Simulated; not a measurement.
This script for a scan of one input key of HfS2, space group P-3m1 with the program, Python API holds a mistake.

The script reads `hfs2.cif`:
```cif
data_HfS2
_cell_length_a 3.639664
_cell_length_b 3.639664
_cell_length_c 6.055562
_cell_angle_alpha 90.00000
_cell_angle_beta 90.00000
_cell_angle_gamma 120.00000
_symmetry_space_group_name_H-M 'P 1'
_symmetry_Int_Tables_number 1
loop_
_symmetry_equiv_pos_as_xyz
'x, y, z'
loop_
_atom_site_label
_atom_site_type_symbol
_atom_site_fract_x
_atom_site_fract_y
_atom_site_fract_z
Hf1 Hf    0.000000    0.000000    0.000000
S2 S    0.666667    0.333333    0.763952
S3 S    0.333333    0.666667    0.236048
```

Script `hfs2_edit.py`:
```python
"""Editing single keys of the input for HfS2."""

import logging
import sys

import dft as az
from ase.io import read

logging.basicConfig(stream=sys.stdout, format="[%(levelname)s] %(message)s")
log = logging.getLogger("calc")
log.setLevel(logging.INFO)

FUNCTIONAL = "pbe"
KGRID = (12, 12, 4)
OCCUPATIONS = "fixed"

atoms = read("hfs2.cif")
structure = az.Crystal.from_ase(atoms)

calc = (
    structure.calculation()
    .functional(FUNCTIONAL)
    .pseudopotentials("paw")
    .basis(-420)
    .kpoints(*KGRID)
    .occupations(OCCUPATIONS)  # whole-number filling, right only where there is a gap
    .band_table()
)
typed = calc.input()
rows = []
for value in [1, 2, 3]:
    edited = typed.set(az.key.basis.xc_grid, value)
    summary = az.Session.from_dict(edited).plan().execute().report
    rows.append((value, summary["free_energy_ev"], summary["n_iterations"], len(summary["eigenvalues_ev"][0]) if "eigenvalues_ev" in summary else 0))
log.info("       xc grid            F eV      iterations    bands listed")
for row in rows:
    log.info(f"{str(row[0]):>14s}  {row[1]:14.5f}  {row[2]:14d}  {row[3]:14d}")
print(edited.to_yaml())
```

```console
$ python hfs2_edit.py
Traceback (most recent call last):
  File "hfs2_edit.py", line 33, in <module>
    summary = az.Session.from_dict(edited).plan().execute().report
              ~~~~~~~~~~~~~~~~~~~~^^^^^^^^
dft.RefusalError: invalid value for `basis.ecutwfc`: must be finite and > 0; got -420 eV
```

Why does it end like this?

The fault: the cutoff is negative. Mended:

```diff
--- before
+++ after
@@ -13,2 +13,3 @@
 FUNCTIONAL = "pbe"
+CUTOFF_EV = 420
 KGRID = (12, 12, 4)
@@ -23,3 +24,3 @@
     .pseudopotentials("paw")
-    .basis(-420)
+    .basis(CUTOFF_EV)
     .kpoints(*KGRID)
```

With that change:

Output of `python hfs2_edit.py`:
```text
DeckWarning: the atoms were moved onto the symmetric positions of the space group found under crystal.symmetry.tolerance 1.0e-5 (fractional; no operation is sought that the atoms, as they stand in a [...]
[INFO]        xc grid            F eV      iterations    bands listed
[INFO]              1    -17530.18867               8              23
[INFO]              2    -17530.18862               7              23
[INFO]              3    -17530.18863               8              23
crystal:
  lattice:
    - [3.639664, 0.0, 0.0]
    - [-1.819831999999999, 3.152041485239685, 0.0]
    - [0.0, 0.0, 6.055562]
  atoms:
    - { symbol: Hf, position: [0.0, 0.0, 0.0] }
    - { symbol: S, position: [0.666667, 0.333333, 0.763952] }
    - { symbol: S, position: [0.33333299999999993, 0.6666669999999999, 0.23604800000000004] }
basis:
  ecutwfc: 420.0
  xc_grid: 3
kpoints:
  mp_grid:
    grid: [12, 12, 4]
hamiltonian:
  xc: pbe
  pseudopotentials:
    kind: paw
scf:
  occupations:
    method: fixed
output:
  eigenvalues: true
```
(Warnings from the package without file and line, shortened, repeats left out.)

Caveats:
- Absolute energies stand on the zero of these potentials, so only differences at equal settings mean something. A total without «per atom» is that of the whole cell that was run.
- The run is spin-unpolarised.
- Spin-orbit coupling, which matters for elements this heavy, is left out.
- This cell is a computed structure, which may not be the phase found in nature.
- Timing: 8.5 s on 1 thread of Intel(R) Xeon(R) 6975P-C (Granite Rapids), with other jobs on the host, peak memory 0.54 GiB.
